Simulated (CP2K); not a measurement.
# TlCl under changes of volume

One of the cells (28.179 Å³/atom); the others are scaled copies at fixed shape and fractional positions:

```
Tl Cl
1.0
     3.83400    0.00000    0.00000
     0.00000    3.83400    0.00000
     0.00000    0.00000    3.83400
Tl Cl
1 1
Direct
  0.00000 0.00000 0.00000
  0.50000 0.50000 0.50000
```

- Program: CP2K 2026.2
- Functional: PBE
- Potentials or basis: POTENTIAL_UZH Tl GTH-PBE-q13, Cl GTH-PBE-q7; TZVP-MOLOPT-PBE-GTH basis
- Density cutoff: 6123 eV
- k mesh: 7 × 7 × 7
- Occupations: fermi-dirac, width 0.05 eV
- Spin: no spin polarisation

```csv
volume (Å³/atom),energy over the lowest point (meV/atom),pressure (GPa),gap on the mesh (eV)
26.488,33.05,3.6,2.42
27.052,21.93,2.8,2.45
27.615,13.40,2.1,2.47
28.179,?,?,?
28.743,3.02,0.9,2.53
29.306,0.69,0.4,2.55
29.870,0.00,0.0,2.58
```

Question: What does the run at 28.179 Å³/atom give?

Answer: Energy over the lowest point 7.18 meV/atom; pressure 1.5 GPa; gap on the mesh 2.50 eV.

Worked out: A Birch-Murnaghan fit of order 3 (a polynomial in V^(-2/3)) to the other rows has its minimum at 29.84 Å³/atom with B0 = V·E''(V) = 22 GPa and B' = 5.0. It gives 7.18 meV/atom at 28.179 Å³/atom, against the run's 7.18, and -dE/dV = 1.5 GPa, against 1.5. A straight line through the other rows of the gap, of slope 1.32 eV per unit of ln V (its deformation potential), gives 2.50 eV, against the run's 2.50.

Energies are extrapolated to zero smearing.

Caveats: spin-orbit coupling is left out, which as a rule narrows the gap of such compounds by several tenths of an eV; an odd mesh through Γ misses points on the zone boundary, where band edges often lie; the basis of atomic orbitals isn't converged, which shifts pressures, moduli and gaps.

Run times: 7 timed runs behind this (PBE single point; inputs of 2 atoms) took 21 to 35 s of wall time each (median 25 s), on one thread of Arm Neoverse V1. Launch command: `OMP_NUM_THREADS=1 cp2k.psmp -i tlcl_eos.inp -o tlcl_eos.out`. The hosts were shared, so the times are rough.
